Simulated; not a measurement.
Input and command of a calculation (plane waves; scalar-relativistic PAW potentials unless the input names others):

```yaml
crystal:
  lattice:
    - [5.9333588071, 0.0, 0.0]
    - [0.0, 6.6535053738, 0.0]
    - [0.0, 0.0, 3.1694025682]
  atoms:
    - { symbol: Sb, position: [0.1815086808, 0.3586551809, 0.0] }
    - { symbol: Sb, position: [0.8184913192, 0.6413448191, 0.0] }
    - { symbol: Sb, position: [0.6815086808, 0.1413448191, 0.5] }
    - { symbol: Sb, position: [0.3184913192, 0.8586551809, 0.5] }
    - { symbol: Ru, position: [0.0, 0.0, 0.0] }
    - { symbol: Ru, position: [0.5, 0.5, 0.5] }
basis:
  ecutwfc: 500
kpoints:
  mp_grid: { grid: [6, 6, 12] }
hamiltonian:
  xc: r2scan
scf:
  occupations: { method: fermi_dirac, width: 0.3 }
  n_extra_bands: 0
  max_iter: 75
output:
  forces: true
  eigenvalues: true
  stress: true
```

```bash
dft run input.yaml --threads 2 --pin off --max-ram 5120MiB --backend cpu --events-out ev --progress --plain --runs-dir out
```

Question: What will the program do with this input?

Answer: The program refuses it, because of too few bands (scf.n_extra_bands: not typed → 0). Also changed, but not at fault: scf.occupations: {"method": "gaussian", "width": 0.01} → {"method": "fermi_dirac", "width": 0.3}. With the sound run's settings it is accepted.

Abridged log:
```
Error: inconsistent input (scf.n_extra_bands, scf.occupations.method): n_bands = 46 leaves no empty band above the 46 bands per channel that the deck's 92 electrons occupy, and the occupations search for the Fermi level (a smearing at a finite width, or tetrahedra): a level found among occupied bands alone can fill a metal as an insulator; raise scf.n_extra_bands until at least 47 bands are solved (omitted, it auto-derives to 60) (see scf.n_extra_bands in the input reference)
```